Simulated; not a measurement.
Level of theory: DFT PBE, scalar-relativistic, plane waves, PAW. All cells share a 420 eV cutoff and Γ-centred k meshes spaced at most 0.3 Å⁻¹ (0.19 for metals, 2π included).

These are static lattice energies at zero pressure. The comparison covers the computed candidates alone. For metals, differences of a few meV/atom aren't resolved. Magnetic atoms first started from parallel or listed moments, and other orders weren't tried. The functional can misorder magnetic and non-magnetic phases.

8 distinct structures were compared, and 4 of them are shown here.

(1) Order these relaxed structures of Co3N by energy, lowest first, with the energy over the lowest of them.
A.

```xyz
4
Lattice="3.8314 0.0000 0.0000 -1.9157 3.3181 0.0000 0.0000 0.0000 3.5667" Properties=species:S:1:pos:R:3 pbc="T T T"
Co    0.0000    0.0000    1.7834
Co    0.0000    2.2121    0.0000
Co    1.9157    1.1060    0.0000
N     0.0000    0.0000    0.0000
```

B.

```xyz
8
Lattice="3.9162 0.0000 0.0000 -1.9581 3.3915 0.0000 0.0000 0.0000 6.0828" Properties=species:S:1:pos:R:3 pbc="T T T"
Co    0.0000    0.0000    1.5207
Co    0.0000    0.0000    4.5621
Co    0.0000    2.2610    3.2590
Co    1.9581    1.1305    0.2176
Co    0.0000    2.2610    5.8652
Co    1.9581    1.1305    2.8238
N     0.0000    2.2610    1.5207
N     1.9581    1.1305    4.5621
```

C.

```xyz
4
Lattice="3.4465 0.0000 0.0000 0.0000 3.4465 0.0000 0.0000 0.0000 3.4465" Properties=species:S:1:pos:R:3 pbc="T T T"
Co    0.0000    1.7233    1.7233
Co    1.7233    0.0000    1.7233
Co    1.7233    1.7233    0.0000
N     0.0000    0.0000    0.0000
```

D.

```xyz
8
Lattice="4.5386 0.0000 0.0000 -2.2693 3.9305 0.0000 0.0000 0.0000 4.3252" Properties=species:S:1:pos:R:3 pbc="T T T"
Co   -1.5281    2.6467    2.1626
Co    0.7412    1.2838    2.1626
Co   -0.7412    1.2838    0.0000
Co    3.0561    0.0000    2.1626
Co    1.5281    2.6467    0.0000
Co    1.4824    0.0000    0.0000
N     2.2693    1.3102    3.2439
N     0.0000    2.6203    1.0813
```

## Answers

(1) D (0 meV/atom), B (542 meV/atom), A (575 meV/atom), C (902 meV/atom).

Wall times, where recorded: PBE relaxation (2 atoms), 25 s on one thread; PBE cell relaxation (9 runs, 2 to 8 atoms), 31 s to 23 min each on 1 to 4 threads. They ran on various AMD EPYC and Arm Neoverse processors (where recorded). Launch command of the longest: `dft run input.yaml --threads 1 --pin off --max-ram 2560MiB --backend cpu --events-out ev --progress --plain --runs-dir out`. The times give a sense of scale, and aren't a controlled comparison. Some hosts were shared, so the times are rough. The program was a development build.
